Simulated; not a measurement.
NaTiS₂: frozen-core PAW against all-electron methods

```
Na Ti S
1.0
     1.73450    1.00141    6.86000
    -1.73450    1.00141    6.86000
     0.00000   -2.00283    6.86000
Na Ti S
1 1 2
Cartesian
  0.0000 0.0000 10.2900
  0.0000 0.0000 0.0000
  0.0000 0.0000 5.6389
  0.0000 0.0000 14.9411
```

Atoms are numbered in the order listed.

The conventional cell has a = 3.469 Å, b = 3.469 Å, c = 20.580 Å, α = 90.00°, β = 90.00°, γ = 120.00°. Na (atom 1) is surrounded by 6 S at 2.98 Å. Ti (atom 2) has 6 S at 2.35 Å as nearest neighbours. S (atom 3) has 3 Ti at 2.35 Å as nearest neighbours.

The geometry is COD entry 1538532, unchecked; take it as a test cell.

Spin polarisation is left out, and whether a magnetic state lies lower isn't shown here.

All numbers are computed: DFT, PBE, PAW with the program's default frozen-core files, scalar-relativistic; DFT, PBE, all-electron PAW with datasets made for the crystal, scalar-relativistic; DFT, PBE, all-electron LAPW, scalar-relativistic.

For PAW: a Γ-centred 11×11×11 k mesh, Fermi–Dirac smearing of 0.08 eV, cutoff 420 eV, no spin polarisation. The crystal-made all-electron datasets (AE datasets) take a cutoff of 280 eV at this cell. LAPW targets a basis error of 1 meV/atom. The runs share mesh, smearing and spin set-up. Plane-wave (PAW) pressures include the program's estimate of the Pulay term.

Stress and pressure are positive in compression.

Levels count from the Fermi level.

```tsv
quantity	PAW	AE datasets	LAPW
pressure (GPa)	11.87	11.88	11.88
stress xx (GPa)	11.98	11.99	11.99
stress zz (GPa)	11.65	11.66	11.66
force on S3, z (eV/Å)	-3.296	-3.297	-3.297
highest filled level at Γ (eV)	-0.151	-0.150	-0.150
lowest empty level at Γ (eV)	0.099	0.099	0.099
highest filled level at H2 (eV)	-3.593	-3.593	-3.593
lowest empty level at H2 (eV)	0.207	0.207	0.207
highest filled level at S2 (eV)	-3.655	-3.655	-3.655
lowest empty level at S2 (eV)	0.212	0.212	0.212
```

Timing: 3 timed runs behind this (inputs of 4 atoms) took 48 s to 2.2 min of wall time each, on one thread of Arm Neoverse V1. Launch command: `dft run input.yaml --threads 1 --pin off --max-ram 3072MiB --backend cpu --events-out ev --progress --plain --runs-dir out`. The hosts were shared with other jobs. The program was a development build.
